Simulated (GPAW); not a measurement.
# Cu2O (Cuprite) (Pn-3m) in GPAW: a series of runs, part 2 of 2

GPAW 26.7.0. Earlier steps stand in the parts before.

## Step 3: Single point, PBE

The input, run.py:

```python
from ase.dft.bandgap import bandgap
from ase.io import read, write
from ase.units import GPa
from gpaw import GPAW, PW

atoms = read('Cu2O.cif')

calc = GPAW(mode=PW(900),
            xc='PBE',
            kpts={'size': (5, 5, 5), 'gamma': True},
            occupations={'name': 'fermi-dirac', 'width': 0.05},
            nbands=51,
            convergence={'density': 1e-05, 'energy': 1e-05},
            maxiter=80,
            txt='gpaw.txt')
atoms.calc = calc
energy = atoms.get_potential_energy()
forces = atoms.get_forces()
stress = atoms.get_stress()
calc.write('gs.gpw')
write('result.traj', atoms)
print(f'Energy: {energy:.6f} eV')
print('Forces (eV/A):')
print(forces.round(4))
print('Stress (GPa):', (stress / GPa).round(3))
print('Fermi level:', round(calc.get_fermi_level(), 4), 'eV')
print(f'Gap: {bandgap(calc)[0]:.4f} eV, direct: {bandgap(calc, direct=True)[0]:.4f} eV')
```

The input, Cu2O.cif:

```cif
data_Cu2O
_cell_length_a 4.26000000
_cell_length_b 4.26000000
_cell_length_c 4.26000000
_cell_angle_alpha 90.00000000
_cell_angle_beta 90.00000000
_cell_angle_gamma 90.00000000
_space_group_name_H-M_alt 'Pn-3m'
_space_group_name_Hall 'P 4n 2 3 -1n'
_space_group_IT_number 224
loop_
_space_group_symop_operation_xyz
'x,y,z'
'-y+1/2,x+1/2,z+1/2'
'-x,-y,z'
'y+1/2,-x+1/2,z+1/2'
'x,-y,-z'
'-y+1/2,-x+1/2,-z+1/2'
'-x,y,-z'
'y+1/2,x+1/2,-z+1/2'
'z,x,y'
'z+1/2,-y+1/2,x+1/2'
'z,-x,-y'
'z+1/2,y+1/2,-x+1/2'
'-z,x,-y'
'-z+1/2,-y+1/2,-x+1/2'
'-z,-x,y'
'-z+1/2,y+1/2,x+1/2'
'y,z,x'
'x+1/2,z+1/2,-y+1/2'
'-y,z,-x'
'-x+1/2,z+1/2,y+1/2'
'-y,-z,x'
'-x+1/2,-z+1/2,-y+1/2'
'y,-z,-x'
'x+1/2,-z+1/2,y+1/2'
'-x+1/2,-y+1/2,-z+1/2'
'y,-x,-z'
'x+1/2,y+1/2,-z+1/2'
'-y,x,-z'
'-x+1/2,y+1/2,z+1/2'
'y,x,z'
'x+1/2,-y+1/2,z+1/2'
'-y,-x,z'
'-z+1/2,-x+1/2,-y+1/2'
'-z,y,-x'
'-z+1/2,x+1/2,y+1/2'
'-z,-y,x'
'z+1/2,-x+1/2,y+1/2'
'z,y,x'
'z+1/2,x+1/2,-y+1/2'
'z,-y,-x'
'-y+1/2,-z+1/2,-x+1/2'
'-x,-z,y'
'y+1/2,-z+1/2,x+1/2'
'x,-z,-y'
'y+1/2,z+1/2,-x+1/2'
'x,z,y'
'-y+1/2,z+1/2,x+1/2'
'-x,z,-y'
loop_
_atom_site_label
_atom_site_type_symbol
_atom_site_symmetry_multiplicity
_atom_site_Wyckoff_symbol
_atom_site_fract_x
_atom_site_fract_y
_atom_site_fract_z
_atom_site_occupancy
Cu1 Cu 4 b 0.7500000000 0.2500000000 0.7500000000 1
O1 O 2 a 0.5000000000 0.5000000000 0.5000000000 1
```

Potentials or basis: GPAW PAW data sets (gpaw-data 1.2.1), pw.

Run with:

```
> OMP_NUM_THREADS=1 python run.py
```

gpaw.txt:

```text
__  _  _
 | _ |_)|_||  |
 |__||  | ||/\| - 26.7.0

Input parameters:
  mode=PW(ecut=900.0000000000001),
  convergence={'density': 1e-05, 'energy': 1e-05},
  kpts=MonkhorstPack(size=(5, 5, 5), gamma=True),
  maxiter=80,
  nbands=51,
  occupations=Occupations(name='fermi-dirac', width=0.05),
  xc=XC(name='PBE')

Diagonalizing LCAO Hamiltonian
Converting LCAO to pw mode
    .---------.
   /|         |
  / | Cu      |
 *  |         |
 |  |  O CuCu |
 |  .---------.
 | /Cu       /
 |/         /
 O---------*

Atoms  # Å, Bohr magnetons
|   | symbol |        x |        y |        z |    initial magnetic moments |
|---|--------|----------|----------|----------|-----------------------------|
| 0 |     Cu | 3.195000 | 1.065000 | 3.195000 | ( 0.0000,  0.0000,  0.0000) |
| 1 |     Cu | 1.065000 | 1.065000 | 1.065000 | ( 0.0000,  0.0000,  0.0000) |
| 2 |     Cu | 1.065000 | 3.195000 | 3.195000 | ( 0.0000,  0.0000,  0.0000) |
| 3 |     Cu | 3.195000 | 3.195000 | 1.065000 | ( 0.0000,  0.0000,  0.0000) |
| 4 |      O | 2.130000 | 2.130000 | 2.130000 | ( 0.0000,  0.0000,  0.0000) |
| 5 |      O | 0.000000 | 0.000000 | 0.000000 | ( 0.0000,  0.0000,  0.0000) |

Unit cell  # Å
| periodic |        x |        y |        z |  lengths |    angles |
|----------|----------|----------|----------|----------|-----------|
|      yes | 4.260000 | 0.000000 | 0.000000 | 4.260000 | 90.000000 |
|      yes | 0.000000 | 4.260000 | 0.000000 | 4.260000 | 90.000000 |
|      yes | 0.000000 | 0.000000 | 4.260000 | 4.260000 | 90.000000 |

Number of symmetries: 24
Symmetry operations  # r_c * U_cc + t_c -> r_c
|    | kind |            matrix            |
|----|------|------------------------------|
|  0 |  E   |  1, 0, 0,  0, 1, 0,  0, 0, 1 |
|  1 |  σ   |  1, 0, 0,  0, 0, 1,  0, 1, 0 |
|  2 |  σ   |  1, 0, 0,  0, 0,-1,  0,-1, 0 |
|  3 |  C2  |  1, 0, 0,  0,-1, 0,  0, 0,-1 |
|  4 |  σ   |  0, 1, 0,  1, 0, 0,  0, 0, 1 |
|  5 |  C3  |  0, 1, 0,  0, 0, 1,  1, 0, 0 |
|  6 |  C3  |  0, 1, 0,  0, 0,-1, -1, 0, 0 |
|  7 |  S4  |  0, 1, 0, -1, 0, 0,  0, 0,-1 |
|  8 |  C3  |  0, 0, 1,  1, 0, 0,  0, 1, 0 |
|  9 |  σ   |  0, 0, 1,  0, 1, 0,  1, 0, 0 |
| 10 |  S4  |  0, 0, 1,  0,-1, 0, -1, 0, 0 |
| 11 |  C3  |  0, 0, 1, -1, 0, 0,  0,-1, 0 |
| 12 |  C3  |  0, 0,-1,  1, 0, 0,  0,-1, 0 |
| 13 |  σ   |  0, 0,-1,  0, 1, 0, -1, 0, 0 |
| 14 |  S4  |  0, 0,-1,  0,-1, 0,  1, 0, 0 |
| 15 |  C3  |  0, 0,-1, -1, 0, 0,  0, 1, 0 |
| 16 |  S4  |  0,-1, 0,  1, 0, 0,  0, 0,-1 |
| 17 |  C3  |  0,-1, 0,  0, 0, 1, -1, 0, 0 |
| 18 |  C3  |  0,-1, 0,  0, 0,-1,  1, 0, 0 |
| 19 |  σ   |  0,-1, 0, -1, 0, 0,  0, 0, 1 |
| 20 |  C2  | -1, 0, 0,  0, 1, 0,  0, 0,-1 |
| 21 |  S4  | -1, 0, 0,  0, 0, 1,  0,-1, 0 |
| 22 |  S4  | -1, 0, 0,  0, 0,-1,  0, 1, 0 |
| 23 |  C2  | -1, 0, 0,  0,-1, 0,  0, 0, 1 |

BZ-sampling:
  Number of BZ points: 125
  Number of IBZ points: 10

  Monkhorst-Pack size: [5, 5, 5]
  Monkhorst-Pack shift: [0, 0, 0]

K-points  # in reciprocal-cell coordinates
|   |                                coordinates |     weight |
|---|--------------------------------------------|------------|
| 0 | (  0.00000000,   0.00000000,   0.00000000) | 0.00800000 |
| 1 | (  0.20000000,   0.00000000,   0.00000000) | 0.04800000 |
| 2 | (  0.20000000,   0.20000000,   0.00000000) | 0.09600000 |
| 3 | (  0.20000000,   0.20000000,   0.20000000) | 0.06400000 |
| 4 | (  0.40000000,   0.00000000,   0.00000000) | 0.04800000 |
| 5 | (  0.40000000,   0.20000000,   0.00000000) | 0.19200000 |
| 6 | (  0.40000000,   0.20000000,   0.20000000) | 0.19200000 |
| 7 | (  0.40000000,   0.40000000,   0.00000000) | 0.09600000 |
| 8 | (  0.40000000,   0.40000000,   0.20000000) | 0.19200000 |
| 9 | (  0.40000000,   0.40000000,   0.40000000) | 0.06400000 |

Plane wave coefficients: 4765
Cutoff: 900.0000000000001 eV

Spin-components: 1 (collinear spins)
Bands:           51
Projectors:      34
Spin-degeneracy: 2
Datatype:        complex128

Parallelization:
  kpt:    1
  domain: 1
  band:   1

Density:
  Valence electrons: 56.0
  Components: 1
  Grid points: [30 30 30]
  Charge: 0.0  # |e|

Potential:
  Grid points: [30 30 30]

species:
  Cu:
    name:    Copper
    Z:       29.0
    valence: 11
    core:    18
    charge:  0.0  # [|e|]
    compensation charges:
      type: gauss
      rc: 0.33  # [Å]
      lmax: 2
    cutoffs:
      filter: 2.06  # [Å]
      core: 2.43  # [Å]
    projectors
    | kind |    occ | energy [eV] | rcut [Å] |
    |------|--------|-------------|----------|
    |   4s |  1.000 |      -4.609 |    1.164 |
    |   4p |  0.000 |      -0.698 |    1.164 |
    |   3d | 10.000 |      -5.039 |    1.058 |
    |    s |        |      22.603 |    1.164 |
    |    p |        |      26.513 |    1.164 |
    |    d |        |      22.172 |    1.058 |

    Using partial waves for Cu as LCAO basis

  O:
    name:    Oxygen
    Z:       8.0
    valence: 6
    core:    2
    charge:  0.0  # [|e|]
    compensation charges:
      type: gauss
      rc: 0.21  # [Å]
      lmax: 2
    cutoffs:
      filter: 1.17  # [Å]
      core: 0.83  # [Å]
    projectors
    | kind |    occ | energy [eV] | rcut [Å] |
    |------|--------|-------------|----------|
    |   2s |  2.000 |     -23.961 |    0.688 |
    |   2p |  4.000 |      -9.029 |    0.598 |
    |    s |        |       3.251 |    0.688 |
    |    p |        |      18.182 |    0.598 |
    |    d |        |       0.000 |    0.619 |

    Using partial waves for O as LCAO basis

Reference energy: -184167.511967  # eV

eigensolver:
  PPCG
  Converge bands: occupied
  niter=2

density mixing:
  MSR1-Mixer
  Pratt-step length: 0.05
  Maximum mixing coefficient: 0.75
  Old densities: 10
  SVD Regularization: 0.005
  Good broyden scale: 1.0
  Trust region scale: 1.0
  Backstep threshold: 4.0
  History deletion threshold: 6.0
  Fourier metric: weight=20.0, sigma=0.015

occupation numbers:
  Fermi-Dirac:
    width: 0.0500  # eV

poisson solver:
  ecut: 7200.000000000001  # eV

xc functional:
  name: PBE with 2 nearest neighbor stencil

convergence criteria:
- Maximum integral of absolute [dens]ity change: 1e-05 electrons / valence electron
- Maximum [total energy] change in last 3 cyles: 1e-05 eV / valence electron
- Maximum integral of absolute [eigenst]ate change: 4e-08 eV^2 / valence electron
maximum number of iterations: 80

SCF iterations
|iter     | |      energy | eigst |  dens |
|---------|-|-------------|-------|-------|
|iter:   1| |  -33.399778 | +0.49 |       |
|iter:   2| |  -31.026196 | -1.44 | -0.97 |
|iter:   3| |  -27.532535 | -1.09 | -1.08 |
|iter:   4| |  -27.479344 | -3.01 | -1.72 |
|iter:   5| |  -27.448806 | -3.36 | -1.88 |
|iter:   6| |  -27.447659 | -4.42 | -2.53 |
|iter:   7| |  -27.447656 | -5.56 | -3.11 |
|iter:   8| |  -27.447661c| -5.61 | -3.61 |
|iter:   9| |  -27.447649c| -6.49 | -3.87 |
|iter:  10| |  -27.447649c| -8.44c| -4.48 |
|iter:  11| |  -27.447649c| -7.54c| -4.69 |
|iter:  12| |  -27.447649c| -8.34c| -5.76c|

Converged in 12 steps
Energy contributions relative to reference atoms: (reference = -184167.511967)

Energy contributions:
  Kinetic:          -8.357141
  Coulomb:          -1.568868
  Zero:              0.787809
  External:          0.000000
  Xc:              -18.309395
  Entropy:          -0.000107
  Spinorbit:         0.000000
  ----------------------------
  Free energy:     -27.447702
  Extrapolated:    -27.447649

dipole moment: (-11.943200, -11.943200, -11.943200)  # |e|*Ang

Fermi level: 5.662
Eigenvalues  # (at kpt = [0.000, 0.000, 0.000])
| band index |      eig [eV] | occ [0-2] |
|------------|---------------|-----------|
|          0 |       -14.777 |     2.000 |
|        ... |               |           |
|         20 |         3.582 |     2.000 |
|         21 |         3.582 |     2.000 |
|         22 |         3.775 |     2.000 |
|         23 |         3.775 |     2.000 |
|         24 |         3.775 |     2.000 |
|         25 |         5.349 |     1.996 |
[... 8 lines left out ...]
|         34 |        14.668 |     0.000 |
|         35 |        14.668 |     0.000 |
|        ... |               |           |
|         50 |        28.657 |     0.000 |

Gap: 0.545 eV
Transition (v -> c):
  (s=0, k=0, n=27, [0.00, 0.00, 0.00]) -> (s=0, k=0, n=28, [0.00, 0.00, 0.00])
No difference between direct/indirect transitions

Forces  # eV/Ang
|        x |        y |        z |
|----------|----------|----------|
|  0.00001 | -0.00001 |  0.00001 |  # Cu   0
| -0.00001 | -0.00001 | -0.00001 |  # Cu   1
| -0.00001 |  0.00001 |  0.00001 |  # Cu   2
|  0.00001 |  0.00001 | -0.00001 |  # Cu   3
| -0.00000 | -0.00000 | -0.00000 |  # O    4
|  0.00000 |  0.00000 |  0.00000 |  # O    5

Stress tensor  # eV/Ang^3
|         x |         y |         z |
|-----------|-----------|-----------|
| -0.036414 |  0.000000 | -0.000000 |
|  0.000000 | -0.036414 |  0.000000 |
| -0.000000 |  0.000000 | -0.036414 |

# Writing to gs.gpw (mode='')
```

Hardware: 1 thread of Intel Xeon Platinum 8375C at 2.90GHz (Ice Lake), shared host.

Results:

| Quantity | Value |
| --- | --- |
| Free energy | -27.4477 eV |
| Pressure | 5.8 GPa |
| Band gap on the k mesh | 0.54 eV, direct |

Caveat: with these Cu and Au data sets, volumes or pressures lay over 1.5 % or 2 GPa off other programs in two to four cells of ten; an odd mesh through Γ misses points on the zone boundary, where band edges often lie.
